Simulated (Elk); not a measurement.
Run record: optical spectra of SnO (P4/nmm)

Level of theory: TB-mBJ, all-electron APW+lo in Elk 11.2.3 with local patches, scalar-relativistic.

The folder already holds the converged ground state and the states on this k mesh.

The species files are Elk's own with the sphere radii set to Sn 2.27, O 1.57 bohr.

Launched as:

```sh
OMP_NUM_THREADS=2 elk
```

Input:

```
tasks
  121

xctype
  100 208 12

rgkmax
  7.5

gmaxvr
  14.0

lmaxapw
  9

lmaxo
  7

lmaxi
  2

nrmtscf
  1.5

lradstp
  4

nempty
  11

epspot
  0.6

epsengy
  1e-07

maxscl
  120

swidth
  0.005

mixtype
  1

beta0
  0.15

lorbcnd
  .true.

nxlo
  3

intraband
  .false.

sppath
  './'

avec
  7.17831365700 0.00000000000 0.00000000000
  0.00000000000 7.17831365700 0.00000000000
  0.00000000000 0.00000000000 9.14778622409

atoms
  2
  'Sn.in'
  2
  0.500000000000 0.000000000000 0.236900000000   0.000 0.000 0.000
  0.000000000000 0.500000000000 0.763100000000   0.000 0.000 0.000
  'O.in'
  2
  0.000000000000 0.000000000000 0.000000000000   0.000 0.000 0.000
  0.500000000000 0.500000000000 0.000000000000   0.000 0.000 0.000

ngridk
  8 8 6

wplot
  100 100 0
  0.007350 0.742336

optcomp
  1 1
  2 2
  3 3
```

The program printed:

```
| Elk code version 11.2.3 started |

| Current task : 121 |

Info(findsymcrys): atomic basis shift (lattice) :
  0.7500000000      0.2500000000       0.000000000
See GEOMETRY.OUT for new atomic positions

Info(dielectric):
 dielectric tensor written to EPSILON_ij.OUT
 optical conductivity written to SIGMA_ij.OUT
 for components
  i = 1, j = 1
  i = 2, j = 2
  i = 3, j = 3

| Elk code stopped |
```

The tasks finished; they iterate nothing.

**Dielectric function**

Independent-particle optical response of a crystal from Kohn-Sham bands on the k mesh, Lorentzian lines, no local fields or excitons; Cartesian axes as in the input.

```json
{"Line width": "0.1361 eV", "Further gaussian width": "0.3 eV"}
```

```
photon energy (eV)  dielectric real xx  dielectric imag xx  dielectric real zz  dielectric imag zz
               0.4               7.707               0.054               5.997               0.026
               0.8               7.919               0.109               6.099               0.051
               1.2                8.35               0.203               6.296               0.088
               1.6               9.135               0.443               6.631               0.157
                 2               10.34               1.246               7.185               0.361
               2.4               11.54               2.985               7.907               0.983
               2.8                12.2               6.227                8.32               2.245
               3.2               9.875               10.61               7.785               3.515
               3.6                 4.7               11.09               7.334               3.638
                 4                2.52               8.846               8.178               4.507
               4.4                1.61               8.062               7.818               6.876
               4.8               0.418               7.171               5.856               8.643
               5.2              -0.349               5.757               2.764               9.179
               5.6              -0.299               4.396               0.134               7.281
                 6               0.131               3.874              -0.056               5.158
               6.4               0.116               3.624               0.611               4.278
               6.8               0.072               3.044               1.146                4.45
               7.2               0.477               2.569               0.635               5.065
               7.6               0.833               2.602              -0.672               4.757
                 8               0.874               2.621              -1.347               3.421
               8.4               0.983               2.617              -0.814               2.227
               8.8               0.955               2.792              -0.171               2.015
               9.2               0.789               2.883              -0.031               1.883
               9.6               0.505               2.918               0.256               1.679
                10               0.184               2.699               0.493               1.745
              10.4               0.101               2.461               0.577               1.787
              10.8              -0.028               2.328               0.617               1.844
              11.2              -0.149               1.979               0.648               1.894
              11.6               0.033               1.754               0.622                 2.1
                12               0.039               1.771               0.208               2.222
              12.4              -0.104               1.613              -0.145               1.887
              12.8              -0.112               1.376              -0.118               1.562
              13.2              -0.041               1.153               -0.12                1.39
              13.6               0.082               0.978              -0.104               1.134
                14               0.252               0.844               0.069               0.917
              14.4               0.431               0.828               0.289               0.881
              14.8               0.545               0.831                0.36               1.014
              15.2               0.673               0.861               0.201                1.03
              15.6               0.752               0.962               0.108               0.803
                16               0.815               1.088               0.261                0.58
              16.4                0.74               1.328               0.487               0.573
              16.8                0.41               1.371               0.542               0.688
              17.2               0.227               1.174               0.497               0.697
              17.6               0.223               0.974               0.488               0.656
                18               0.279               0.856                0.49               0.604
              18.4               0.317               0.785               0.521               0.537
              18.8               0.362               0.744               0.566               0.489
              19.2               0.375               0.732               0.623                0.44
              19.6                0.36               0.701               0.706               0.427
                20               0.347               0.656               0.747               0.436
```

**Optical peaks**

Highest local maxima between 0.6 eV and the top less 1.5 eV.

```
Window top                 : 20 eV
Line width                 : 0.1361 eV
Further gaussian width     : 0.3 eV
Highest eps2 peak energy x : 3.433 eV
Highest eps2 peak height x : 11.58
Highest loss peak energy z : 15.92 eV
Highest loss peak height z : 1.435
Highest eps2 peak energy z : 5.102 eV
Highest eps2 peak height z : 9.179
```

Optical constants:

Normal incidence from vacuum, light polarised along x.

| Item | Value |
| --- | --- |
| Line width | 0.1361 eV |
| Further gaussian width | 0.3 eV |

```csv
photon energy (eV),refractive index,extinction,reflectivity,loss function,absorption (×10⁵ cm⁻¹)
1.2,2.89,0.035,0.2361,0.0029,0.043
2.4,3.425,0.436,0.307,0.021,1.06
3.6,2.893,1.916,0.3854,0.0764,6.992
4.8,1.949,1.839,0.3546,0.139,8.947
6,1.415,1.368,0.2654,0.2579,8.322
7.2,1.243,1.033,0.1848,0.3763,7.541
8.4,1.375,0.952,0.1599,0.3349,8.104
9.6,1.316,1.108,0.2014,0.3327,10.78
10.8,1.072,1.085,0.2162,0.4295,11.88
12,0.951,0.931,0.1858,0.5644,11.32
13.2,0.746,0.773,0.1817,0.8665,10.34
14.4,0.826,0.501,0.0785,0.9498,7.316
15.6,0.993,0.484,0.0557,0.6452,7.654
16.8,0.959,0.715,0.1178,0.6695,12.17
18,0.768,0.557,0.1061,1.056,10.17
19.2,0.774,0.473,0.0815,1.082,9.201
```

Limits of these numbers: this read-out of Elk was held against a second program or published values on a few crystals only; TB-mBJ has no energy functional, levels alone carry meaning; spectra summed at the mesh points alone.

It took 2.3 s on 2 threads of Intel(R) Xeon(R) 6975P-C (Granite Rapids), on a shared host, peak memory 0.06 GiB.
